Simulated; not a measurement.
Take a crystal in which Sr has been replaced by Mg on all its sites, with the cell rescaled by a rough guess (in some cases also distorted within its space group) and nothing relaxed:

```
Mg Te
1.0
     3.57109    0.00000    0.00000
     0.00000    3.57109    0.00000
     0.00000    0.00000    3.57109
Mg Te
1 1
Direct
  0.00000 0.00000 0.00000
  0.50000 0.50000 0.50000
```

These are results of DFT PBEsol, scalar-relativistic, plane waves, PAW, not measurements.

Settings: cutoff 420 eV, Γ-centred mesh 12×12×12 on the computed 2-atom cell, Gaussian smearing of 0.10 eV; no spin polarisation.

**Question.** What pressure does the cell carry?

**Answer.** The pressure is 4.6 GPa (positive in compression), so the cell would expand.

**Question.** Is it a metal on this mesh?

**Answer.** Yes, a band crosses the Fermi level.

**Question.** What is its energy against the elements in their standard states?

**Answer.** -0.353 eV/atom at this unrelaxed geometry, with the elements in the same functional.

Spin-orbit coupling is left out, which matters for the bands of heavy elements.

This CsCl-type form isn't the usual stable structure of the compound.

Time and hardware: 3 timed runs behind this (inputs of 2 to 3 atoms) took 0.89 to 8.2 s of wall time each, on 1 to 4 threads (processor not recorded). Of these: PBEsol single point, 8.2 s on one thread. The program was a development build.
